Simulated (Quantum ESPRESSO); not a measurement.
Crystal: TbP.

```
Tb P
1.0
     0.00000    2.84400    2.84400
     2.84400    0.00000    2.84400
     2.84400    2.84400    0.00000
Tb P
1 1
Direct
  0.00000 0.00000 0.00000
  0.50000 0.50000 0.50000
```

```yaml
Program: Quantum ESPRESSO 7.5
Task: single point
Functional: PBEsol
Potentials_or_basis: SSSP 1.3 efficiency PBE
Cutoff: 748 eV
Density_cutoff: 5987 eV
k_mesh: 8 × 8 × 8
Occupations: fermi-dirac, width 0.05 eV
Spin: collinear spin, ferromagnetic start
Starting_moments: "[6.0, 0.0] μB"
```

On this cell: pressure -4.1 GPa; largest force zero by symmetry; net moment 6.02 μB per cell; site moments Tb +5.94; P -0.00 μB; band gap on the k mesh none (metal or under the smearing width).

The same run follows on a disturbed copy (atoms moved at random, drawn with an rms of 0.05 Å):

```xyz
2
Lattice="0.0000 2.8440 2.8440 2.8440 0.0000 2.8440 2.8440 2.8440 0.0000" Properties=species:S:1:pos:R:3 pbc="T T T"
Tb   -0.0051   -0.0252    0.0427
P     2.8102    2.8157    2.8544
```

Problem. What changes?

Solution. The energy (extrapolated to zero smearing) moves by +2.3 meV/atom; pressure -4.0 GPa; largest force 0.211 eV/Å; net moment 6.02 μB per cell; site moments Tb +5.94; P -0.00 μB; band gap on the k mesh none (metal or under the smearing width).

Forces in eV/Å, atoms in the order of the input:
```
Tb  -0.140 -0.015 -0.158
P    0.140  0.015  0.158
```

Stress tensor (GPa, compression positive):
```
-4.03  0.00 -0.03
 0.00 -4.11  0.00
-0.03  0.00 -4.00
```

Caveats: the potentials were made for another functional, which shifts forces and pressure; the magnetic or orbital state may not be the lowest; spin-orbit coupling is left out, which moves the levels of the heavy elements; without U or exact exchange the f levels are misplaced, which can close gaps and shift moments and volumes.

Time and hardware: of two timed runs behind this (PBEsol single point; inputs of 2 atoms), the shorter took 1.8 min of wall time and the longer 13 min, on 2 MPI ranks of Arm Neoverse V1. Launch command of the longer: `OMP_NUM_THREADS=1 mpirun -n 2 pw.x -nk 2 -in pw.in > pw.out`. The hosts were shared with other jobs, which can slow a run.
